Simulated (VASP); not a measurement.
# Al2Ru (I4/mmm) in VASP: notebook, part 2 of 8

VASP 6.6.1. Earlier steps stand in the parts before.

## 11. Equation of state, PBE, 14.12 Å³/atom

File INCAR:

```
SYSTEM = Al2Ru
ADDGRID  = .FALSE.      
ALGO     = Normal         ! electronic algorithm
EDIFF    = 1E-6           ! SCF threshold, eV
ENCUT    = 250            ! plane-wave cutoff, eV
GGA      = PE             ! functional
ISIF     = 2              ! what is computed and relaxed
ISMEAR   = 1              ! smearing method
LASPH    = .TRUE.         ! aspherical terms in the spheres
LCHARG   = .FALSE.        ! write CHGCAR
LREAL    = .FALSE.        ! projectors in reciprocal space
LWAVE    = .FALSE.        ! write WAVECAR
NELM     = 100            ! most SCF steps
PREC     = Accurate       ! precision mode
SIGMA    = 0.1            ! smearing width, eV
```

File KPOINTS:

```
k-points
0
G
  4 4 4
  0 0 0
```

File POSCAR:

```
Al2Ru
1.0
   -1.5758723438      1.5758723438      4.2636083640
    1.5758723438     -1.5758723438      4.2636083640
    1.5758723438      1.5758723438     -4.2636083640
Ru Al
1 2
Direct
    0.0000000000      0.0000000000      0.0000000000
    0.3407978100      0.3407978100      0.0000000000
    0.6592021900      0.6592021900      0.0000000000
```

Launch:

```
$ cat potpaw_PBE.64/Ru_pv/POTCAR potpaw_PBE.64/Al/POTCAR > POTCAR
$ mpirun -np 1 vasp_std > vasp.out
```

Run time: 4.5 s. Hardware: 1 thread of Intel Xeon 6975P-C (Granite Rapids), shared host; peak memory 0.14 GiB.

The run converged, but some of its settings lie outside the range that counts as converged, so its numbers aren't taken as properties of the crystal.

What came out:

- Free energy: -18.6091 eV
- Largest force: 0.004 eV/Å
- Band gap on the k mesh: 0.09 eV, indirect (least direct gap 0.55 eV)

Caveat: the k mesh is coarse (spacing up to 0.70 Å⁻¹), so the values aren't converged; the cutoff is under 1.25 times the usual one of these potentials, so pressure, stress and relaxed cells hold a basis-set (Pulay) error.

## 12. Equation of state, PBE, 13.30 Å³/atom

INCAR, as its differences from that of step 11:

```diff
@@ -4,3 +4,3 @@
 EDIFF    = 1E-6           ! SCF threshold, eV
-ENCUT    = 250            ! plane-wave cutoff, eV
+ENCUT    = 450            ! plane-wave cutoff, eV
 GGA      = PE             ! functional
```

File KPOINTS:

```
k-points
0
G
  3 3 3
  0 0 0
```

File POSCAR:

```
Al2Ru
1.0
   -1.5446587077      1.5446587077      4.1791581733
    1.5446587077     -1.5446587077      4.1791581733
    1.5446587077      1.5446587077     -4.1791581733
Ru Al
1 2
Direct
    0.0000000000      0.0000000000      0.0000000000
    0.3407978100      0.3407978100      0.0000000000
    0.6592021900      0.6592021900      0.0000000000
```

Potentials or basis: VASP PAW PBE potentials, release 64 (Ru_pv, Al).

Launch:

```
$ cat potpaw_PBE.64/Ru_pv/POTCAR potpaw_PBE.64/Al/POTCAR > POTCAR
$ mpirun -np 1 vasp_std > vasp.out
```

It took 5.4 s on 1 thread of Intel Xeon 6975P-C (Granite Rapids), shared host; peak memory 0.19 GiB.

These settings aren't checked as converged: the numbers below hold their error.

Results:

- Free energy: -18.6776 eV
- Pressure: 10.5 GPa
- Largest force: 0.199 eV/Å
- Band gap on the k mesh: 0.52 eV, indirect (least direct gap 1.54 eV)

Caveat: the k mesh is coarse (spacing up to 0.96 Å⁻¹), so the values aren't converged; an odd mesh through Γ misses points on the zone boundary, where band edges often lie.

## 13. Equation of state, PBE, 14.12 Å³/atom

INCAR is that of step 12.

KPOINTS is that of step 12.

File POSCAR:

```
Al2Ru
1.0
   -1.5758723438      1.5758723438      4.2636083640
    1.5758723438     -1.5758723438      4.2636083640
    1.5758723438      1.5758723438     -4.2636083640
Ru Al
1 2
Direct
    0.0000000000      0.0000000000      0.0000000000
    0.3407978100      0.3407978100      0.0000000000
    0.6592021900      0.6592021900      0.0000000000
```

Launch:

```
$ cat potpaw_PBE.64/Ru_pv/POTCAR potpaw_PBE.64/Al/POTCAR > POTCAR
$ mpirun -np 1 vasp_std > vasp.out
```

It took 5.1 s on 1 thread of Intel Xeon 6975P-C (Granite Rapids), shared host; peak memory 0.19 GiB.

The run converged, but some of its settings lie outside the range that counts as converged, so its numbers aren't taken as properties of the crystal.

Results:

| Quantity | Value |
| --- | --- |
| Free energy | -18.7483 eV |
| Pressure | -0.9 GPa |
| Largest force | 0.025 eV/Å |
| Band gap on the k mesh | 0.50 eV, indirect (least direct gap 1.46 eV) |

Caveat: the k mesh is coarse (spacing up to 0.94 Å⁻¹), so the values aren't converged; an odd mesh through Γ misses points on the zone boundary, where band edges often lie.

## 14. Equation of state, PBE, 13.30 Å³/atom

INCAR, as its differences from that of step 13:

```diff
@@ -4,3 +4,3 @@
 EDIFF    = 1E-6           ! SCF threshold, eV
-ENCUT    = 450            ! plane-wave cutoff, eV
+ENCUT    = 300            ! plane-wave cutoff, eV
 GGA      = PE             ! functional
```

File KPOINTS:

```
k-points
0
G
  4 4 4
  0 0 0
```

File POSCAR:

```
Al2Ru
1.0
   -1.5446587077      1.5446587077      4.1791581733
    1.5446587077     -1.5446587077      4.1791581733
    1.5446587077      1.5446587077     -4.1791581733
Ru Al
1 2
Direct
    0.0000000000      0.0000000000      0.0000000000
    0.3407978100      0.3407978100      0.0000000000
    0.6592021900      0.6592021900      0.0000000000
```

Launch:

```
$ cat potpaw_PBE.64/Ru_pv/POTCAR potpaw_PBE.64/Al/POTCAR > POTCAR
$ mpirun -np 1 vasp_std > vasp.out
```

It took 4.8 s on 1 thread of Intel Xeon 6975P-C (Granite Rapids), shared host; peak memory 0.14 GiB.

The run converged, but some of its settings lie outside the range that counts as converged, so its numbers aren't taken as properties of the crystal.

Results:

| Item | Value |
| --- | --- |
| Free energy | -18.5665 eV |
| Pressure | 9.9 GPa |
| Largest force | 0.238 eV/Å |
| Band gap on the k mesh | 0.12 eV, indirect (least direct gap 0.63 eV) |

Caveat: the k mesh is coarse (spacing up to 0.72 Å⁻¹), so the values aren't converged.

## 15. Equation of state, PBE, 14.12 Å³/atom

INCAR is that of step 14.

KPOINTS is that of step 14.

File POSCAR:

```
Al2Ru
1.0
   -1.5758723438      1.5758723438      4.2636083640
    1.5758723438     -1.5758723438      4.2636083640
    1.5758723438      1.5758723438     -4.2636083640
Ru Al
1 2
Direct
    0.0000000000      0.0000000000      0.0000000000
    0.3407978100      0.3407978100      0.0000000000
    0.6592021900      0.6592021900      0.0000000000
```

Potentials or basis: VASP PAW PBE potentials, release 64 (Ru_pv, Al).

Launch:

```
$ cat potpaw_PBE.64/Ru_pv/POTCAR potpaw_PBE.64/Al/POTCAR > POTCAR
$ mpirun -np 1 vasp_std > vasp.out
```

Run time: 4.8 s. Hardware: 1 thread of Intel Xeon 6975P-C (Granite Rapids), shared host; peak memory 0.14 GiB.

These settings aren't checked as converged: the numbers below hold their error.

What came out:

| Quantity | Value |
| --- | --- |
| Free energy | -18.6358 eV |
| Pressure | -1.4 GPa |
| Band gap on the k mesh | 0.09 eV, indirect (least direct gap 0.55 eV) |

Caveat: the k mesh is coarse (spacing up to 0.70 Å⁻¹), so the values aren't converged.

## 16. Equation of state, PBE, 13.30 Å³/atom

INCAR, as its differences from that of step 15:

```diff
@@ -4,3 +4,3 @@
 EDIFF    = 1E-6           ! SCF threshold, eV
-ENCUT    = 300            ! plane-wave cutoff, eV
+ENCUT    = 550            ! plane-wave cutoff, eV
 GGA      = PE             ! functional
```

File KPOINTS:

```
k-points
0
G
  3 3 3
  0 0 0
```

File POSCAR:

```
Al2Ru
1.0
   -1.5446587077      1.5446587077      4.1791581733
    1.5446587077     -1.5446587077      4.1791581733
    1.5446587077      1.5446587077     -4.1791581733
Ru Al
1 2
Direct
    0.0000000000      0.0000000000      0.0000000000
    0.3407978100      0.3407978100      0.0000000000
    0.6592021900      0.6592021900      0.0000000000
```

Launch:

```
$ cat potpaw_PBE.64/Ru_pv/POTCAR potpaw_PBE.64/Al/POTCAR > POTCAR
$ mpirun -np 1 vasp_std > vasp.out
```

It took 5.3 s on 1 thread of Intel Xeon 6975P-C (Granite Rapids), shared host; peak memory 0.19 GiB.

These settings aren't checked as converged: the numbers below hold their error.

What came out:

```yaml
Free_energy: -18.6781 eV
Pressure: 10.5 GPa
Largest_force: 0.199 eV/Å
Band_gap_on_the_k_mesh: 0.52 eV, indirect (least direct gap 1.54 eV)
```

Caveat: the k mesh is coarse (spacing up to 0.96 Å⁻¹), so the values aren't converged; an odd mesh through Γ misses points on the zone boundary, where band edges often lie.

## 17. Equation of state, PBE, 14.12 Å³/atom

INCAR is that of step 16.

KPOINTS is that of step 16.

File POSCAR:

```
Al2Ru
1.0
   -1.5758723438      1.5758723438      4.2636083640
    1.5758723438     -1.5758723438      4.2636083640
    1.5758723438      1.5758723438     -4.2636083640
Ru Al
1 2
Direct
    0.0000000000      0.0000000000      0.0000000000
    0.3407978100      0.3407978100      0.0000000000
    0.6592021900      0.6592021900      0.0000000000
```

Launch:

```
$ cat potpaw_PBE.64/Ru_pv/POTCAR potpaw_PBE.64/Al/POTCAR > POTCAR
$ mpirun -np 1 vasp_std > vasp.out
```

Wall time 7.4 s (1 thread of Intel Xeon 6975P-C (Granite Rapids), shared host); peak memory 0.23 GiB.

The run converged, but some of its settings lie outside the range that counts as converged, so its numbers aren't taken as properties of the crystal.

What came out:

```yaml
Free_energy: -18.7487 eV
Pressure: -0.9 GPa
Largest_force: 0.025 eV/Å
Band_gap_on_the_k_mesh: 0.50 eV, indirect (least direct gap 1.46 eV)
```

Caveat: the k mesh is coarse (spacing up to 0.94 Å⁻¹), so the values aren't converged; an odd mesh through Γ misses points on the zone boundary, where band edges often lie.

## 18. Equation of state, PBE, 13.30 Å³/atom

INCAR, as its differences from that of step 17:

```diff
@@ -4,3 +4,3 @@
 EDIFF    = 1E-6           ! SCF threshold, eV
-ENCUT    = 550            ! plane-wave cutoff, eV
+ENCUT    = 350            ! plane-wave cutoff, eV
 GGA      = PE             ! functional
```

File KPOINTS:

```
k-points
0
G
  4 4 4
  0 0 0
```

File POSCAR:

```
Al2Ru
1.0
   -1.5446587077      1.5446587077      4.1791581733
    1.5446587077     -1.5446587077      4.1791581733
    1.5446587077      1.5446587077     -4.1791581733
Ru Al
1 2
Direct
    0.0000000000      0.0000000000      0.0000000000
    0.3407978100      0.3407978100      0.0000000000
    0.6592021900      0.6592021900      0.0000000000
```

Potentials or basis: VASP PAW PBE potentials, release 64 (Ru_pv, Al).

Launch:

```
$ cat potpaw_PBE.64/Ru_pv/POTCAR potpaw_PBE.64/Al/POTCAR > POTCAR
$ mpirun -np 1 vasp_std > vasp.out
```

Run time: 5.6 s. Hardware: 1 thread of Intel Xeon 6975P-C (Granite Rapids), shared host; peak memory 0.15 GiB.

These settings aren't checked as converged: the numbers below hold their error.

Results:

| Item | Value |
| --- | --- |
| Free energy | -18.5721 eV |
| Pressure | 9.6 GPa |
| Largest force | 0.233 eV/Å |
| Band gap on the k mesh | 0.12 eV, indirect (least direct gap 0.63 eV) |

Caveat: the k mesh is coarse (spacing up to 0.72 Å⁻¹), so the values aren't converged.

## 19. Equation of state, PBE, 14.12 Å³/atom

INCAR is that of step 18.

KPOINTS is that of step 18.

File POSCAR:

```
Al2Ru
1.0
   -1.5758723438      1.5758723438      4.2636083640
    1.5758723438     -1.5758723438      4.2636083640
    1.5758723438      1.5758723438     -4.2636083640
Ru Al
1 2
Direct
    0.0000000000      0.0000000000      0.0000000000
    0.3407978100      0.3407978100      0.0000000000
    0.6592021900      0.6592021900      0.0000000000
```

Launch:

```
$ cat potpaw_PBE.64/Ru_pv/POTCAR potpaw_PBE.64/Al/POTCAR > POTCAR
$ mpirun -np 1 vasp_std > vasp.out
```

Run time: 6.1 s. Hardware: 1 thread of Intel Xeon 6975P-C (Granite Rapids), shared host; peak memory 0.16 GiB.

The run converged, but some of its settings lie outside the range that counts as converged, so its numbers aren't taken as properties of the crystal.

Results:

| Property | Result |
| --- | --- |
| Free energy | -18.6384 eV |
| Pressure | -1.8 GPa |
| Largest force | 0.007 eV/Å |
| Band gap on the k mesh | 0.09 eV, indirect (least direct gap 0.55 eV) |

Caveat: the k mesh is coarse (spacing up to 0.70 Å⁻¹), so the values aren't converged.

## 20. Equation of state, PBE, 13.30 Å³/atom

INCAR, as its differences from that of step 19:

```diff
@@ -4,3 +4,3 @@
 EDIFF    = 1E-6           ! SCF threshold, eV
-ENCUT    = 350            ! plane-wave cutoff, eV
+ENCUT    = 250            ! plane-wave cutoff, eV
 GGA      = PE             ! functional
```

File KPOINTS:

```
k-points
0
G
  5 5 5
  0 0 0
```

File POSCAR:

```
Al2Ru
1.0
   -1.5446587077      1.5446587077      4.1791581733
    1.5446587077     -1.5446587077      4.1791581733
    1.5446587077      1.5446587077     -4.1791581733
Ru Al
1 2
Direct
    0.0000000000      0.0000000000      0.0000000000
    0.3407978100      0.3407978100      0.0000000000
    0.6592021900      0.6592021900      0.0000000000
```

Launch:

```
$ cat potpaw_PBE.64/Ru_pv/POTCAR potpaw_PBE.64/Al/POTCAR > POTCAR
$ mpirun -np 1 vasp_std > vasp.out
```

Run time: 3 s. Hardware: 1 thread of Intel Xeon 6975P-C (Granite Rapids), shared host; peak memory 0.13 GiB.

The run converged, but some of its settings lie outside the range that counts as converged, so its numbers aren't taken as properties of the crystal.

What came out:

* Free energy: -18.6171 eV
* Largest force: 0.120 eV/Å
* Band gap on the k mesh: 0.08 eV, indirect (least direct gap 1.12 eV)

Caveat: the k mesh is coarse (spacing up to 0.58 Å⁻¹), so the values aren't converged; the cutoff is under 1.25 times the usual one of these potentials, so pressure, stress and relaxed cells hold a basis-set (Pulay) error; an odd mesh through Γ misses points on the zone boundary, where band edges often lie.

## 21. Equation of state, PBE, 14.12 Å³/atom

INCAR is that of step 20.

KPOINTS is that of step 20.

File POSCAR:

```
Al2Ru
1.0
   -1.5758723438      1.5758723438      4.2636083640
    1.5758723438     -1.5758723438      4.2636083640
    1.5758723438      1.5758723438     -4.2636083640
Ru Al
1 2
Direct
    0.0000000000      0.0000000000      0.0000000000
    0.3407978100      0.3407978100      0.0000000000
    0.6592021900      0.6592021900      0.0000000000
```

Potentials or basis: VASP PAW PBE potentials, release 64 (Ru_pv, Al).

Launch:

```
$ cat potpaw_PBE.64/Ru_pv/POTCAR potpaw_PBE.64/Al/POTCAR > POTCAR
$ mpirun -np 1 vasp_std > vasp.out
```

Wall time 4.7 s (1 thread of Intel Xeon 6975P-C (Granite Rapids), shared host); peak memory 0.15 GiB.

These settings aren't checked as converged: the numbers below hold their error.

What came out:

```yaml
Free_energy: -18.6878 eV
Largest_force: 0.088 eV/Å
Band_gap_on_the_k_mesh: 0.06 eV, indirect (least direct gap 1.07 eV)
```

Caveat: the k mesh is coarse (spacing up to 0.56 Å⁻¹), so the values aren't converged; the cutoff is under 1.25 times the usual one of these potentials, so pressure, stress and relaxed cells hold a basis-set (Pulay) error; an odd mesh through Γ misses points on the zone boundary, where band edges often lie.

## 22. Equation of state, PBE, 13.30 Å³/atom

INCAR, as its differences from that of step 21:

```diff
@@ -4,3 +4,3 @@
 EDIFF    = 1E-6           ! SCF threshold, eV
-ENCUT    = 250            ! plane-wave cutoff, eV
+ENCUT    = 700            ! plane-wave cutoff, eV
 GGA      = PE             ! functional
```

File KPOINTS:

```
k-points
0
G
  3 3 3
  0 0 0
```

File POSCAR:

```
Al2Ru
1.0
   -1.5446587077      1.5446587077      4.1791581733
    1.5446587077     -1.5446587077      4.1791581733
    1.5446587077      1.5446587077     -4.1791581733
Ru Al
1 2
Direct
    0.0000000000      0.0000000000      0.0000000000
    0.3407978100      0.3407978100      0.0000000000
    0.6592021900      0.6592021900      0.0000000000
```

Launch:

```
$ cat potpaw_PBE.64/Ru_pv/POTCAR potpaw_PBE.64/Al/POTCAR > POTCAR
$ mpirun -np 1 vasp_std > vasp.out
```

Run time: 8 s. Hardware: 1 thread of Intel Xeon 6975P-C (Granite Rapids), shared host; peak memory 0.24 GiB.

The run converged, but some of its settings lie outside the range that counts as converged, so its numbers aren't taken as properties of the crystal.

What came out:

* Free energy: -18.6787 eV
* Pressure: 10.6 GPa
* Largest force: 0.199 eV/Å
* Band gap on the k mesh: 0.52 eV, indirect (least direct gap 1.54 eV)

Caveat: the k mesh is coarse (spacing up to 0.96 Å⁻¹), so the values aren't converged; an odd mesh through Γ misses points on the zone boundary, where band edges often lie.

## 23. Equation of state, PBE, 14.12 Å³/atom

INCAR is that of step 22.

KPOINTS is that of step 22.

File POSCAR:

```
Al2Ru
1.0
   -1.5758723438      1.5758723438      4.2636083640
    1.5758723438     -1.5758723438      4.2636083640
    1.5758723438      1.5758723438     -4.2636083640
Ru Al
1 2
Direct
    0.0000000000      0.0000000000      0.0000000000
    0.3407978100      0.3407978100      0.0000000000
    0.6592021900      0.6592021900      0.0000000000
```

Launch:

```
$ cat potpaw_PBE.64/Ru_pv/POTCAR potpaw_PBE.64/Al/POTCAR > POTCAR
$ mpirun -np 1 vasp_std > vasp.out
```

Wall time 9.9 s (1 thread of Intel Xeon 6975P-C (Granite Rapids), shared host); peak memory 0.24 GiB.

These settings aren't checked as converged: the numbers below hold their error.

What came out:

* Free energy: -18.7491 eV
* Pressure: -0.9 GPa
* Largest force: 0.025 eV/Å
* Band gap on the k mesh: 0.50 eV, indirect (least direct gap 1.46 eV)

Caveat: the k mesh is coarse (spacing up to 0.94 Å⁻¹), so the values aren't converged; an odd mesh through Γ misses points on the zone boundary, where band edges often lie.

## 24. Equation of state, PBE, 13.30 Å³/atom

INCAR, as its differences from that of step 23:

```diff
@@ -4,3 +4,3 @@
 EDIFF    = 1E-6           ! SCF threshold, eV
-ENCUT    = 700            ! plane-wave cutoff, eV
+ENCUT    = 450            ! plane-wave cutoff, eV
 GGA      = PE             ! functional
```

File KPOINTS:

```
k-points
0
G
  4 4 4
  0 0 0
```

File POSCAR:

```
Al2Ru
1.0
   -1.5446587077      1.5446587077      4.1791581733
    1.5446587077     -1.5446587077      4.1791581733
    1.5446587077      1.5446587077     -4.1791581733
Ru Al
1 2
Direct
    0.0000000000      0.0000000000      0.0000000000
    0.3407978100      0.3407978100      0.0000000000
    0.6592021900      0.6592021900      0.0000000000
```

Potentials or basis: VASP PAW PBE potentials, release 64 (Ru_pv, Al).

Launch:

```
$ cat potpaw_PBE.64/Ru_pv/POTCAR potpaw_PBE.64/Al/POTCAR > POTCAR
$ mpirun -np 1 vasp_std > vasp.out
```

Run time: 8.2 s. Hardware: 1 thread of Intel Xeon 6975P-C (Granite Rapids), shared host; peak memory 0.19 GiB.

These settings aren't checked as converged: the numbers below hold their error.

What came out:

| Quantity | Value |
| --- | --- |
| Free energy | -18.5781 eV |
| Pressure | 10.2 GPa |
| Largest force | 0.229 eV/Å |
| Band gap on the k mesh | 0.12 eV, indirect (least direct gap 0.63 eV) |

Caveat: the k mesh is coarse (spacing up to 0.72 Å⁻¹), so the values aren't converged.

## 25. Equation of state, PBE, 14.12 Å³/atom

INCAR is that of step 24.

KPOINTS is that of step 24.

File POSCAR:

```
Al2Ru
1.0
   -1.5758723438      1.5758723438      4.2636083640
    1.5758723438     -1.5758723438      4.2636083640
    1.5758723438      1.5758723438     -4.2636083640
Ru Al
1 2
Direct
    0.0000000000      0.0000000000      0.0000000000
    0.3407978100      0.3407978100      0.0000000000
    0.6592021900      0.6592021900      0.0000000000
```

Launch:

```
$ cat potpaw_PBE.64/Ru_pv/POTCAR potpaw_PBE.64/Al/POTCAR > POTCAR
$ mpirun -np 1 vasp_std > vasp.out
```

Run time: 8.5 s. Hardware: 1 thread of Intel Xeon 6975P-C (Granite Rapids), shared host; peak memory 0.19 GiB.

The run converged, but some of its settings lie outside the range that counts as converged, so its numbers aren't taken as properties of the crystal.

What came out:

```
Free energy            : -18.6437 eV
Pressure               : -1.2 GPa
Largest force          : 0.009 eV/Å
Band gap on the k mesh : 0.09 eV, indirect (least direct gap 0.55 eV)
```

Caveat: the k mesh is coarse (spacing up to 0.70 Å⁻¹), so the values aren't converged.

(Part 2 of 8 ends here.)
